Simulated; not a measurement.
# Cohesion in the molecular crystal ClF5

Computed with DFT PBE+D3(BJ), scalar-relativistic, plane waves, PAW.

Settings: cutoff 420 eV, Γ-centred mesh 4×4×4 on the computed 12-atom cell, Gaussian smearing of 0.02 eV; no spin polarisation.

The relaxed primitive cell holds 2 ClF5 (symmetry kept; residual pressure 0.00 GPa). Each molecule is also computed alone in a box with 9 Å or more between images, first as cut from the crystal, then relaxed.

```yaml
crystal:
  lattice:
    - [3.27013, -3.78430, 0.00000]
    - [3.27013, 3.78430, 0.00000]
    - [0.00000, 0.00000, 7.75171]
  atoms:
    - { symbol: Cl, position: [0.82123, 0.17877, 0.69042] }
    - { symbol: Cl, position: [0.17877, 0.82123, 0.19042] }
    - { symbol: F, position: [0.07430, 0.44799, 0.68249] }
    - { symbol: F, position: [0.92570, 0.55201, 0.18249] }
    - { symbol: F, position: [0.44799, 0.07430, 0.18249] }
    - { symbol: F, position: [0.55201, 0.92570, 0.68249] }
    - { symbol: F, position: [0.65183, 0.34817, 0.83494] }
    - { symbol: F, position: [0.34817, 0.65183, 0.33494] }
    - { symbol: F, position: [0.67252, 0.32748, 0.53849] }
    - { symbol: F, position: [0.32748, 0.67252, 0.03849] }
    - { symbol: F, position: [0.97735, 0.02265, 0.52717] }
    - { symbol: F, position: [0.02265, 0.97735, 0.02717] }
```

Q: What is the lattice energy?

A: -0.249 eV (-24.0 kJ/mol) a molecule against the relaxed free molecules, without zero-point or thermal terms. Free molecules keep the site symmetry that they have in the crystal, and one conformer stands for all of a formula. The molecules are strained by 0.004 eV each in the crystal, which takes 95.9 Å³ a molecule. The gap on the mesh is 3.36 eV in the crystal and 3.67 eV between the free molecule's highest filled and lowest empty level.

Cost: 3 runs of about 0.67 core-minutes in all, on Intel Xeon Platinum 8581C (Emerald Rapids) (shared hosts).